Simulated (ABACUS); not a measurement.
Crystal: K2PtC2.

```
Pt K C
1.0
     5.13834    0.00000    0.00000
    -2.56917    4.44993    0.00000
     0.00000    0.00000    5.19454
Pt K C
1 2 2
Direct
  0.00000 0.00000 0.50000
  0.66667 0.33333 0.22176
  0.33333 0.66667 0.77824
  0.00000 0.00000 0.12211
  0.00000 0.00000 0.87789
```

The cell comes from a database or a generator and needn't be the stable form of this composition.

- Program: ABACUS 3.10.1
- Task: single point
- Functional: PBE
- Potentials or basis: PseudoDojo NC SR 0.4.1 PBE standard
- Cutoff: 1143 eV
- Density cutoff: 4572 eV
- Basis: plane waves
- k mesh: 6 × 6 × 5
- Occupations: fermi-dirac, width 0.05 eV
- Spin: no spin polarisation

On this cell: pressure 1.3 GPa; largest force 0.303 eV/Å; band gap on the k mesh 1.57 eV, indirect (least direct gap 1.58 eV).

The same run follows on a disturbed copy (atoms moved at random, drawn with an rms of 0.05 Å):

```
CELL_PARAMETERS angstrom
5.13834 0.00000 0.00000
-2.56917 4.44993 0.00000
0.00000 0.00000 5.19454
ATOMIC_POSITIONS crystal
Pt 0.00622 0.99789 0.50563
K 0.66731 0.33715 0.22029
K 0.33714 0.66478 0.77738
C 0.99564 0.99638 0.12720
C 0.99031 0.99471 0.88303
```

Task: What does the disturbed cell give?

Result: The energy moves by +3.8 meV/atom; pressure 1.3 GPa; largest force 0.481 eV/Å; band gap on the k mesh 1.55 eV, indirect (least direct gap 1.56 eV).

Forces in eV/Å, atoms in the order of the input:
```
Pt  -0.468 -0.056 -0.097
K    0.032 -0.065  0.023
K   -0.069 -0.012 -0.004
C    0.161  0.054  0.349
C    0.344  0.079 -0.270
```

Stress tensor (GPa, compression positive):
```
0.80 0.09 0.01
0.09 0.89 0.02
0.01 0.02 2.24
```

Caveats: spin-orbit coupling is left out, which moves the levels of the heavy elements; an odd mesh through Γ misses points on the zone boundary, where band edges often lie.

Time and hardware: of two timed runs behind this (PBE single point; inputs of 5 atoms), the shorter took 31 s of wall time and the longer 1.8 min, on 4 MPI ranks of AMD EPYC 9R14 (Zen 4). Launch command: `OMP_NUM_THREADS=1 mpirun -np 4 abacus > log`. The hosts were shared with other jobs.
